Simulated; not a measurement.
A run of the program:

The input input.yaml:

```yaml
crystal:
  lattice:
    - [4.182, 0.0, 0.0]
    - [0.0, 4.182, 0.0]
    - [0.0, 0.0, 4.182]
  atoms:
    - { symbol: Rb, position: [0.0, 0.0, 0.0] }
    - { symbol: V, position: [0.5, 0.5, 0.5], spin: 4.0 }
    - { symbol: F, position: [0.5, 0.0, 0.5] }
    - { symbol: F, position: [0.0, 0.5, 0.5] }
    - { symbol: F, position: [0.5, 0.5, 0.0] }
hamiltonian:
  xc: pbe
  pseudopotentials: { kind: paw }
magnetization:
  spin_polarized: true
  initial_magnetization: 4.0
  spin_locking: { lock_magnetization: hard }
kpoints:
  mp_grid: { grid: [6, 6, 6] }
scf:
  occupations: { method: fermi_dirac, width: 0.05 }
  lower_state_search: "off"
output:
  forces: true
  stress: true
  eigenvalues: true
```

Potentials or basis: built-in PAW.

Launch:

```sh
$ dft run input.yaml --threads 2 --pin off --max-ram 5632MiB --backend cpu --events-out ev --progress --plain --runs-dir out
```

Hardware: 2 threads of AMD EPYC 7R43 64-Core Processor (Zen 3), with other jobs on the host.

How long does it take, and how much memory?

It took 3.9 s on 2 threads of AMD EPYC 7R43 64-Core Processor (Zen 3), on a shared host, peak memory 0.42 GiB. Counts: scf iterations 12, plane waves 1365, k points 20, bands 29.
